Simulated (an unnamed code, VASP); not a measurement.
## NiH in VASP and in the unnamed code

File INCAR:

```
  PREC = Accurate
  ENCUT = 600
  EDIFF = 1E-6
  ISMEAR = 0
  SIGMA = 0.1
  LREAL = F
  LASPH = T
  NELM = 60
  ALGO = Fast
  ISIF = 3
  LWAVE = F
  LCHARG = F
  GGA = PE
  IBRION = 2
  NSW = 100
  EDIFFG = -0.005
```

KPOINTS

```
Automatic mesh
0
Gamma
  20 20 20
```

The input POSCAR:

```
NiH
1.0
    0.0000000000      1.8609933599      1.8609933599
    1.8609933599      0.0000000000      1.8609933599
    1.8609933599      1.8609933599      0.0000000000
Ni H
1 1
Direct
    0.0000000000      0.0000000000      0.0000000000
    0.5000000000      0.5000000000      0.5000000000
```

Input for the unnamed code:

```yaml
crystal:
  lattice:
    - [0.0, 1.8609933621, 1.8609933621]
    - [1.8609933621, 0.0, 1.8609933621]
    - [1.8609933621, 1.8609933621, 0.0]
  atoms:
    - { symbol: Ni, position: [0.0, 0.0, 0.0] }
    - { symbol: H, position: [0.5, 0.5, 0.5] }
basis:
  ecutwfc: 420
kpoints:
  mp_grid: { grid: [20, 20, 20] }
hamiltonian:
  xc: pbe
scf:
  occupations: { method: gaussian, width: 0.1 }
output:
  forces: true
  stress: true
  eigenvalues: true
relax:
  adjacent_minimum: "off"
  f_tol: 0.005
  max_steps: 80
  cell: { stress_tol: 0.05 }
```

The cell comes from a database or a generator and needn't be the stable form of this composition.

Alike in both runs: task relaxation of cell and atoms; functional PBE; k mesh 20 × 20 × 20; occupations gaussian, width 0.1 eV; no spin polarisation.

|  | VASP | unnamed code |
| --- | --- | --- |
| version | VASP 6.6.1 | unnamed code |
| potentials or method | VASP PAW PBE potentials, release 64 (Ni, H) | scalar-relativistic, plane waves, PAW |
| plane-wave cutoff (eV) | 600 | 420 |
| valence electrons in the cell | 11 | 19 |

```csv
,VASP,unnamed code,unnamed code less VASP
"gap on the k mesh at the Fermi level, each at its own relaxed structure (eV)",none,none,-
relaxed volume (Å³/atom),6.45,6.45,-0.004
relaxed cell length with the largest relative difference (Å),2.632,2.632,-0.0005
```

A gap of «none» marks a metal or a gap that the smearing closes. The two sets of potentials don't hold the same shells in valence.

Spin polarisation is off, so any magnetic state and its effect on volume and gap are missing.
